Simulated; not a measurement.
Set up this calculation, as the native input.

| Quantity | Value |
| --- | --- |
| Task | single point |
| Functional | PBE |
| Potentials or basis | built-in PAW |
| Cutoff | 420 eV (not typed: the program's choice for these potentials) |
| k mesh | 7 × 7 × 4 |
| Occupations | fermi-dirac, width 0.05 eV |
| Spin | no spin polarisation |

BiBrO:

```xyz
6
Lattice="3.9160 0.0000 0.0000 0.0000 3.9160 0.0000 0.0000 0.0000 8.0770" Properties=species:S:1:pos:R:3 pbc="T T T"
Bi    1.9580    0.0000    6.8331
Bi    0.0000    1.9580    1.2439
Br    1.9580    0.0000    2.8027
Br    0.0000    1.9580    5.2743
O     1.9580    1.9580    0.0000
O     0.0000    0.0000    0.0000
```

The input as run:

input.yaml

```yaml
crystal:
  lattice:
    - [3.916, 0.0, 0.0]
    - [0.0, 3.916, 0.0]
    - [0.0, 0.0, 8.077]
  atoms:
    - { symbol: Bi, position: [0.5, 0.0, 0.846] }
    - { symbol: Bi, position: [0.0, 0.5, 0.154] }
    - { symbol: Br, position: [0.5, 0.0, 0.347] }
    - { symbol: Br, position: [0.0, 0.5, 0.653] }
    - { symbol: O, position: [0.5, 0.5, 0.0] }
    - { symbol: O, position: [0.0, 0.0, 0.0] }
hamiltonian:
  xc: pbe
  pseudopotentials: { kind: paw }
kpoints:
  mp_grid: { grid: [7, 7, 4] }
scf:
  occupations: { method: fermi_dirac, width: 0.05 }
output:
  forces: true
  stress: true
  eigenvalues: true
  write_density: true
  write_potential: true
  elf: true
  volumetric_format: npy
```

Potentials or basis: built-in PAW.

Launch:

```bash
$ dft run input.yaml --threads 2 --pin off --max-ram 5120MiB --backend cpu --events-out ev --progress --plain --runs-dir out
```

Results of the run:

```yaml
Pressure: 4.0 GPa
Largest_force: 0.409 eV/Å
Band_gap_on_the_k_mesh: 2.18 eV, indirect (least direct gap 2.37 eV)
```

Caveat: odd divisions of the mesh miss points on the zone boundary, where band edges often lie, so the gap on the mesh can be too wide; spin-orbit coupling is left out, which as a rule narrows the gap of such compounds by several tenths of an eV.

Wall time 6.1 s on 2 threads of Intel(R) Xeon(R) Processor @ 2.70GHz, on a shared host, peak memory 0.46 GiB.
